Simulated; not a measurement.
Runs of the program on Ti. The structure is hexagonal, space group P6_3/mmc (No. 194). The conventional cell has a = 2.950 Å, b = 2.950 Å, c = 4.680 Å, α = 90.00°, β = 90.00°, γ = 120.00°. Around Ti (site symmetry -6m2) lie 12 Ti at 2.89 to 2.95 Å.

| task | level | potentials or basis | spin | cell | k mesh | cutoff (eV) | smearing | other keys | mesh quality | gap on the mesh (eV) | pressure (GPa) |
| --- | --- | --- | --- | --- | --- | --- | --- | --- | --- | --- | --- |
| projected density of states | r2SCAN+rVV10 | NC | off | as given | 10 × 10 × 6 | 1143 | fermi-dirac 0.025 eV | - | not flagged | none | - |
| single point | BLYP+D3(BJ) | PseudoDojo standard (PBE files) | collinear, antiferromagnetic start | as given | 10 × 10 × 6 | 1143 | gaussian 0.1 eV | - | not flagged | none | -12.3 |
| density of states | RPBE+D3(BJ) | built-in PAW polarizable | off | as given | 7 × 7 × 4 | 420 | gaussian 0.02 eV | scf.n_extra_bands = 4; hamiltonian.xc = rpbe | not flagged | none | -34.7 |
| density of states | HSE06 | built-in PAW | off | as given | 7 × 7 × 4 | 420 | fermi-dirac 0.01 eV | - | not flagged | none | (a) |
| single point | B3LYP | NC | off | volume scaled by 1.08 | 7 × 7 × 4 | 1155 | cold 0.15 eV | - | not flagged | none | -9.1 |

Task: Fill in the values left out.

Result: (a) -3.2.

Caveats: the potentials were made for another functional, which shifts forces and pressure (some runs); pairwise dispersion overbinds metals, which lowers pressure and volume (some runs); the PAW data sets come from PBE, with cores solved anew for the run's functional, which leaves a small shift of forces and pressure (some runs); the thresholds are loose for stress (some runs); the rVV10 pressure on norm-conserving files is uncertain (some runs); the starting moments weren't kept (some runs); the pressure on the cell as given is tens of GPa (some runs).

A gap of «none» marks a metal or a gap under the smearing width.

Timing: 5 timed runs behind this (inputs of 2 atoms) took 0.96 s to 3.8 min of wall time each (median 33 s), on one thread of Arm Neoverse V2. Among them: BLYP+D3(BJ) single point, 48 s; B3LYP single point, 3.8 min. Launch command: `dft run input.yaml --threads 1 --pin off --max-ram 2560MiB --backend cpu --events-out ev --progress --plain --runs-dir out`. The times give a sense of scale, and aren't a controlled comparison. The hosts were shared, so the times are rough. The program was a development build.
